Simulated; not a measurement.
**Two states of FeCO3**

```xyz
20
Lattice="0.0000 2.6716 9.6206 4.6274 0.0000 0.0000 0.0000 -2.6716 4.8103" Properties=species:S:1:pos:R:3 pbc="T T T"
Fe    0.0000    0.0000    0.0000
Fe    2.3137    1.3358    4.8103
Fe    2.3137   -1.3358    2.4052
Fe    0.0000    0.0000    7.2155
C     0.0000    0.0000    3.6077
C     2.3137    1.3358    8.4181
C     2.3137   -1.3358    6.0129
C     0.0000    0.0000   10.8232
O     1.2860    0.0000    3.6077
O     3.5997    1.3358    8.4181
O     3.9844   -1.5580    8.4181
O     1.6707   -0.2222   13.2284
O     3.9844   -1.1137    3.6077
O     1.6707    0.2221    8.4181
O     1.0277   -1.3358    6.0129
O     3.3415    0.0000   10.8232
O     2.9567    0.2221    1.2026
O     0.6430    1.5580    6.0129
O     2.9567   -0.2222    6.0129
O     0.6430    1.1137   10.8232
```

Level: PBE, with U_eff = 1.03 eV on Fe d (all-electron-ortho-atomic projectors); 420 eV; 3×4×5 (shifted by 0.5, 0.5, 0 steps) mesh; cold occupations (width 0.1382 eV); the program, fixed geometry.

State A: Fe1 down, Fe2 down, Fe3 up, Fe4 up (collinear spin). State B: Fe1 up, Fe2 down, Fe3 up, Fe4 down (collinear spin).

**Question.** Which state is lower, and how do they differ?

**Answer.** They are level within 1 meV an atom.

```tsv
state	free energy (meV/atom)	largest moment in a small sphere (μB)	net moment (μB/cell)	gap on mesh (eV)	pressure (GPa)	largest force (eV/Å)
A	0.0	3.32	0.00	0.93	15.6	0.18
B	0.9	3.33	0.00	1.15	15.6	0.21
```

Origin: a database entry at a rescaled volume. Caveats: an odd or shifted mesh can miss the band edges, so this level's true gap may be smaller; atoms or cell far from equilibrium; gaps of Fe, Co and Ni magnets come out low on these datasets.

Of two timed runs behind this (inputs of 20 atoms), the shorter needed 42 s of wall time and the longer 71 s, on 4 threads (processor not recorded). The program was a development build.
